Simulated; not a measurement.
Crystal: YHg.

```
Hg Y
1.0
     3.68000    0.00000    0.00000
     0.00000    3.68000    0.00000
     0.00000    0.00000    3.68000
Hg Y
1 1
Direct
  0.00000 0.00000 0.00000
  0.50000 0.50000 0.50000
```

| Item | Value |
| --- | --- |
| Program | unnamed code |
| Task | relaxation of cell and atoms |
| Functional | RPBE |
| Potentials or basis | all-electron LAPW, scalar-relativistic |
| Basis error allowed | 0.001 eV/atom |
| k mesh | 7 × 7 × 7 |
| Occupations | fermi-dirac, width 0.05 eV |
| Spin | no spin polarisation |

At the start: volume 24.92 Å³/atom.

**Question.** Where does the relaxation end?

**Answer.** Over 5 steps the energy falls by 26.1 meV/atom and the volume is 26.74 Å³/atom (+7.3 %); space group Pm-3m (No. 221, to 0.05 Å).

The path:
```csv
step,energy change (eV),largest force (eV/Å),volume (Å³)
1,0.0000,0.0000,49.84
2,-0.0365,0.0000,55.66
3,-0.0519,0.0000,53.73
4,-0.0521,0.0000,53.47
5,-0.0521,0.0000,53.47
```

Final structure:
```xyz
2
Lattice="3.7674 0.0000 0.0000 0.0000 3.7674 0.0000 0.0000 0.0000 3.7674" Properties=species:S:1:pos:R:3 pbc="T T T"
Hg    0.0000    0.0000    0.0000
Y     1.8837    1.8837    1.8837
```

Time and hardware: the RPBE cell relaxation behind this (2 atoms in its input) took 24 s (wall time) on one thread of Arm Neoverse V2, with a peak memory of 0.29 GiB. Launch command: `dft run input.yaml --threads 1 --pin off --max-ram 3072MiB --backend cpu --events-out ev --progress --plain --runs-dir out`. The host was shared, so the time is rough. The program was a development build.
